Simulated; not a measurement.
# TaN: a single-point run

The task is a single point on TaN that gives the gradients at the nuclei.

Program: an electronic-structure code. Level of theory: DFT, PBE, plane-wave PAW, default files, scalar-relativistic. These are calculated values, not measurements.

**What is known from experiment.**

The best established values are the cell and the density. A reference work gives a = 0.5181 nm and c = 0.2902 nm for hexagonal powder [7]. With three formula units, this cell reproduces the compiled densities of 14.4 g/cm³ [7] and 14.36 g/cm³ [6], both listed for the hexagonal form.

For the enthalpy of formation from the elements, two compilations give −251 kJ/mol [3] and −60.1 kcal/mol at 298.15 K [5], which are the same to within rounding. The compiled molar heat capacity is 9.7 cal/(mol K) at 293 K [2], or about 41 J/(mol K), and 45.4 J/(mol K) at 400 K [1].

A mean linear expansion coefficient of 3.6 × 10⁻⁶ /K between 0 and 1200 °C [11] and an elastic modulus of 587 GPa for ceramic material [9] are also compiled. Tantalum nitrides vary in nitrogen content, and the mononitride also occurs in other structures, including cubic δ-TaN. These two values therefore indicate magnitude and are not fine tests of a calculation on the ε phase.

Three values are doubtful for this phase. A compiled formation enthalpy of −51.2 kcal/mol at 298.15 K [4] is old, and is about 9 kcal/mol less negative than the value in [5]. A fit to X-ray reflectivity gave 12.0 ± 0.5 g/cm³ for a sputtered film about 15 nm thick on SiO₂/Si, annealed in vacuum at 700 °C, with a N/metal ratio of 0.7–1 [8]; this describes the film, not the ideal crystal. The Ta 4f₇/₂ binding energy of 23.2 eV, referenced to adventitious C 1s at 284.8 eV, was assigned to δ-TaN, a minority phase in a Ta₂N₃(O) film grown at 800 °C [10], and so belongs to another structure.

Sources

[1] a printed reference work, on enthalpies of phase change and heat capacities
[2] a printed reference work, on specific heat of refractory nitrides, aluminides and silicides
[3] a printed reference work, on thermochemical data of elements and inorganic compounds
[4] a printed reference work, on heats and free energies of formation of compounds
[5] a printed reference work, on standard thermochemical properties of inorganic compounds
[6] a printed reference work, on nitriding of steel and alloy nitride properties
[7] a printed reference work, on physical properties of tantalum compounds and intermetallics
[8] "Chemical Interaction of Hydrogen Radicals (H*) with Transition Metal Nitrides" (2023, doi:10.1021/acs.jpcc.3c04490)
[9] a printed reference work, on properties of hard compounds for cemented carbide tools
[10] "Metastable Ta2N3 with highly tunable electrical conductivity via oxygen incorporation" (2021, doi:10.1039/d1mh00017a)
[11] a printed reference work, on physical properties of refractory transition metal compounds

This is context; the session makes no direct comparison.

**1. Starting point**

It takes space group P-62m (No. 189, hexagonal). Conventional cell: a = 3.637 Å, b = 3.637 Å, c = 2.038 Å, α = 90.00°, β = 90.00°, γ = 120.00°. Ta (site symmetry -6) is surrounded by 6 N at 1.51 Å. Ta (site symmetry -62m) is surrounded by 3 N at 1.43 Å. N (site symmetry m2m) is surrounded by 5 Ta at 1.43 to 1.51 Å.

Coordinates:

```xyz
6
Lattice="3.6372 0.0000 0.0000 -1.8186 3.1499 0.0000 0.0000 0.0000 2.0377" Properties=species:S:1:pos:R:3 pbc="T T T"
Ta    0.0000    2.0999    1.0189
Ta    1.8186    1.0500    1.0189
Ta    0.0000    0.0000    0.0000
N     1.4289    0.0000    0.0000
N     1.1042    1.9125    0.0000
N    -0.7144    1.2374    0.0000
```

**2. The run**

Contents of input.yaml:

```yaml
crystal:
  lattice:
    - [3.63720061, 0.0, 0.0]
    - [-1.8186003, 3.14990812, 0.0]
    - [0.0, 0.0, 2.0377]
  atoms:
    - { symbol: Ta, position: [0.3333333333, 0.6666666667, 0.5], spin: 2.0 }
    - { symbol: Ta, position: [0.6666666667, 0.3333333333, 0.5], spin: 2.0 }
    - { symbol: Ta, position: [0.0, 0.0, 0.0], spin: 2.0 }
    - { symbol: "N", position: [0.39285, 0.0, 0.0] }
    - { symbol: "N", position: [0.60715, 0.60715, 0.0] }
    - { symbol: "N", position: [0.0, 0.39285, 0.0] }
magnetization:
  spin_polarized: true
kpoints:
  mp_grid: { grid: [10, 10, 16] }
scf:
  occupations: { method: fermi_dirac, width: 0.05 }
  max_iter: 80
hamiltonian:
  xc: pbe
  pseudopotentials: { kind: paw }
output:
  forces: true
  stress: true
  populations: true
  efg:
    quadrupole_moments_barn: { Ta: 3.17, "N": 0.02044 }
    contact_densities: true
```

The run is started by

```sh
$ dft run input.yaml --threads 1 --pin off --max-ram 3072MiB --backend cpu --events-out ev --progress --plain --runs-dir out
```

What happens when this is run?

This run ends as converged, with warnings (gradients without spin orbit, seeded moment not kept). It gives a pressure of 2941 GPa and a largest force of 9.6 eV/Å, which is large; a structure far from rest gives such values too, whatever the setting.

The structure is squeezed far below its natural size. The shortest distance in the input is 1.43 Å, between atoms 3 (Ta) and 6 (N).

What to do: use the intended lattice or bond lengths.

Run times: of two timed runs behind this (inputs of 6 atoms), the shorter took 23 s of wall time and the longer 29 s, on one thread of AMD EPYC 9R14 (Zen 4). The hosts were shared, so the times are rough. The program was a development build.
